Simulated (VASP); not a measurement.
Here is a VASP 6.6.1 calculation.

Contents of INCAR:

```
SYSTEM = SrTe
PREC = Accurate ; ENCUT = 520
EDIFF = 1E-6 ; ISMEAR = 0
SIGMA = 0.05 ; LREAL = .FALSE.
LASPH = .TRUE. ; NELM = 100
ALGO = Fast ; ISIF = 2
LWAVE = .FALSE. ; LCHARG = .FALSE.
GGA = PE ; NBANDS = 15
```

Contents of KPOINTS:

```
Automatic mesh
0
G
  8 8 8
  0 0 0
```

POSCAR

```
SrTe
1.0
    4.2718722200      0.0000000000      0.0000000000
    0.0000000000      3.9039597800      0.0000000000
    0.0000000000      0.0000000000      4.0879160000
Sr Te
1 1
Direct
    0.0000000000      0.0000000000      0.0000000000
    0.5000000000      0.5000000000      0.5000000000
```

Potentials or basis: VASP PAW PBE potentials, release 64 (Sr_sv, Te).

Command:

```sh
$ cat potpaw_PBE.64/Sr_sv/POTCAR potpaw_PBE.64/Te/POTCAR > POTCAR
$ mpirun -np 1 vasp_std > vasp.out
```

Q: Predict the pressure.

A: 0.2 GPa.

Q: Estimate the band gap on the k mesh.

A: 0.16 eV, indirect (least direct gap 0.18 eV).

Stress tensor (GPa, compression positive):
```
-3.95  0.00  0.00
 0.00  4.48  0.00
 0.00  0.00  0.00
```

Caveat: spin-orbit coupling is left out, which moves the levels of the heavy elements. A k mesh can miss the band edges.

Run time: the PBE single point behind this (2 atoms in its input) needed 72 s of wall time on one MPI rank of Intel Xeon Platinum 8488C (Sapphire Rapids). The host was shared with other jobs, which can slow a run.
